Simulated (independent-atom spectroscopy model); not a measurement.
Ca₄Sb₂O: neutron scattering length density

Material: Ca₄Sb₂O, density 3.901 g/cm³ (from a cell in the Crystallography Open Database). Calculated from tabulated bound coherent scattering lengths (real part) and cross sections, with absorption scaled as 1/v; nuclear scattering only.

Wavelength 4.75 Å.

| Property | Result |
| --- | --- |
| Scattering length density | 2.00 × 10⁻⁶ Å⁻² |
| Critical q | 0.0100 Å⁻¹ |
| Absorption coefficient | 0.171 cm⁻¹ |
| Incoherent coefficient | 0.00112 cm⁻¹ |
| N × coherent cross section (no crystal structure) | 0.130 cm⁻¹ |
| 1/e length, absorption and incoherent | 58.2 mm |
| X-ray scattering length density at Cu Kα (rₑNΣf₁, Henke) | 30.2 × 10⁻⁶ Å⁻² |
